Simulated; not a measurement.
# Two inputs for KH₃F₄

Cell: a computed structure from the Materials Project (it need not be an observed phase), atoms as given.

Space group R-3c:H (No. 167); a = 7.4032, c = 11.4478 Å, γ = 120.00°.

| site | Wyckoff | site symmetry | x | y | z |
| --- | --- | --- | --- | --- | --- |
| K | 6b | -3. | 0.0000 | 0.0000 | 0.0000 |
| H | 18e | .2 | 0.1903 | 0.1903 | 0.2500 |
| F9 | 18e | .2 | 0.3333 | 0.9901 | 0.4167 |
| F13 | 6a | 32 | 0.0000 | 0.0000 | 0.2500 |

One atom of each set is listed; the run and its k-mesh use a cell of 16 atoms with edges of 5.73, 5.73, 5.73 Å.

Reference run. Level of theory: DFT, PBE, plane waves and PAW (field gradients read without the response of the frozen cores, which leaves them typically 4 to 6 % off), scalar-relativistic, 420 eV cutoff, Γ-centred 4×4×4 k-points, Fermi–Dirac smearing 0.02 eV.

(1) The input is changed as follows: `scf.mixing.algorithm`: not typed → broyden; `scf.mixing.beta`: not typed → 0.05; `scf.mixing.ndim`: not typed → 8. What happens to V_zz (10²¹ V/m²) and η?

## Answers

(1) 

```json
{"site": "K", "V_zz reference": "1.16", "η reference": "0.00", "V_zz changed": "1.16", "η changed": "0.00"}
{"site": "H", "V_zz reference": "2.55", "η reference": "0.01", "V_zz changed": "2.55", "η changed": "0.01"}
{"site": "F9", "V_zz reference": "18.54", "η reference": "0.06", "V_zz changed": "18.54", "η changed": "0.06"}
{"site": "F13", "V_zz reference": "-6.76", "η reference": "0.00", "V_zz changed": "-6.76", "η changed": "0.00"}
```

All printed values agree. Mixing, solver and start steer the path to self-consistency, not the state that is reached here. SCF iterations: 6 and 13.

On the reference run: The largest force is 0.3 eV/Å, so the atoms aren't at the calculated equilibrium and relaxing them would move these values.

Of two timed runs behind this (inputs of 16 atoms), the shorter took 6.9 s of wall time and the longer 8.7 s, on one thread of Intel Xeon Platinum 8488C (Sapphire Rapids). Launch command: `dft run input.yaml --threads 1 --pin off --max-ram 3072MiB --backend cpu --events-out ev --progress --plain --runs-dir out`. The hosts were shared with other jobs. The program was a development build.
